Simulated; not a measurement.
The system is YCrO4.

```
Y Cr O
1.0
    -3.55600    3.55600    3.12550
     3.55600   -3.55600    3.12550
     3.55600    3.55600   -3.12550
Y Cr O
2 2 8
Direct
  0.75000 0.25000 0.50000
  0.00000 0.00000 0.00000
  0.25000 0.75000 0.50000
  0.50000 0.50000 0.00000
  0.66800 0.85000 0.18200
  0.60000 0.91800 0.68200
  0.66800 0.48600 0.81800
  0.23600 0.91800 0.31800
  0.08200 0.76400 0.68200
  0.15000 0.33200 0.81800
  0.08200 0.40000 0.31800
  0.51400 0.33200 0.18200
```

Base run:

```yaml
Program: an electronic-structure code
Functional: r2SCAN
Potentials_or_basis: all-electron LAPW, scalar-relativistic
Cutoff: 542 eV (chosen from the basis error)
Basis_error_allowed: 0.002 eV/atom
k_mesh: 6 × 6 × 6
Occupations: fermi-dirac, width 0.05 eV
Spin: collinear spin, ferromagnetic start
Starting_moments: "[0.0, 0.0, 3.0, 3.0, 0.0, 0.0, 0.0, 0.0, 0.0, 0.0, 0.0, 0.0] μB"
```

Its results: pressure 2.9 GPa; net moment 2.00 μB per cell; site moments Y +0.01; Cr +0.87; O -0.00 μB; largest force 1.271 eV/Å.

Task: After a change of settings the same cell gave: pressure 1.1 GPa; net moment 1.99 μB per cell; site moments Y +0.01; Cr +0.79; O +0.01 μB; largest force 1.297 eV/Å. Which change was it?
A. functional from r2SCAN to PBEsol
B. functional from r2SCAN to PBE; basis error allowed from 0.002 eV/atom to 0.001 eV/atom
C. functional from r2SCAN to LDA

Result: A.

Caveats: only a ferromagnetic start was run, and an antiferromagnetic order may lie lower in energy; forces of over 1 eV/Å show positions far from the minimum, so gaps and moduli don't describe the material at rest.

Wall-clock times with 12 atoms in the input: PBE single point, 83 s; PBEsol band structure, 2.1 min; LDA band structure, 2.2 min; r2SCAN band structure, 11 min. They ran on 8 threads of Intel Xeon 6975P-C (Granite Rapids) or Intel Xeon Platinum 8488C (Sapphire Rapids). Launch command: `dft run input.yaml --threads 8 --pin off --max-ram 28672MiB --backend cpu --events-out ev --progress --plain --runs-dir out`. This isn't a like-for-like benchmark. The hosts were shared, and the program was a development build.
